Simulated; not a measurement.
LiF (P6_3mc), symmetry broken, then relaxed

Level of theory: DFT PBE, scalar-relativistic, plane waves, PAW. The runs took a 420 eV cutoff, a Γ-centred 8×6×4 mesh and Gaussian smearing (0.05 eV). No spin polarisation. Energies are free energies at this smearing, counted from the undisturbed cell; pressure is positive in compression.

The undisturbed cell (relaxed at this level; this wurtzite form isn't the usual structure):

```
CELL_PARAMETERS angstrom
-3.12459 0.00000 0.00000
0.00000 0.00000 -4.90407
0.00000 -5.41195 0.00000
ATOMIC_POSITIONS crystal
Li 0.50000 0.61910 0.16667
Li 0.00000 0.61910 0.66667
Li 0.00000 0.11910 0.33333
Li 0.50000 0.11910 0.83333
F 0.50000 0.00590 0.16667
F 0.00000 0.00590 0.66667
F 0.00000 0.50590 0.33333
F 0.50000 0.50590 0.83333
```

The atoms are displaced (Å, in the unstrained cell):

| atom | ux | uy | uz |
| --- | --- | --- | --- |
| Li1 | 0.009 | -0.001 | 0.003 |
| Li2 | 0.007 | 0.002 | 0.012 |
| Li3 | -0.010 | -0.004 | -0.002 |
| Li4 | 0.002 | -0.015 | -0.010 |
| F5 | -0.006 | 0.004 | 0.022 |
| F6 | -0.002 | 0.011 | -0.006 |
| F7 | 0.001 | 0.004 | 0.008 |
| F8 | -0.001 | 0.000 | -0.027 |

The cell is strained by (0.0115, -0.0119, 0.0004, -0.0012, 0.0191, -0.0095) (xx, yy, zz, yz, xz, xy; engineering shear). The atoms are then relaxed in that fixed cell.

How much of the energy do the atoms recover?

The disturbance cost 1.9 meV/atom, and 0.7 meV/atom remain in the strained cell. The final space group reads Cc (tolerance 0.05 Å).

Final structure:

```
CELL_PARAMETERS angstrom
-3.16058 0.01483 -0.02984
-0.04683 0.00295 -4.90615
0.02569 -5.34732 0.00325
ATOMIC_POSITIONS crystal
Li 0.49808 0.61925 0.16786
Li 0.99795 0.61914 0.66779
Li 0.99973 0.11925 0.33227
Li 0.49962 0.11917 0.83231
F 0.49992 0.00576 0.16871
F 0.99975 0.00585 0.66874
F 0.00252 0.50574 0.33114
F 0.50242 0.50586 0.83119
```

The relaxation, step by step (energy from the first step):

| step | ΔE (meV/atom) | largest force component (eV/Å) | pressure (GPa) |
| --- | --- | --- | --- |
| 1 | 0.0 | 0.151 | n/a |
| 2 | -0.6 | 0.118 | n/a |
| 3 | -1.2 | 0.003 | n/a |
| 4 | -1.2 | 0.003 | n/a |

Cost: 3 runs of about 0.61 core-minutes in all, on AMD EPYC 9R45 (Zen 5) (shared hosts).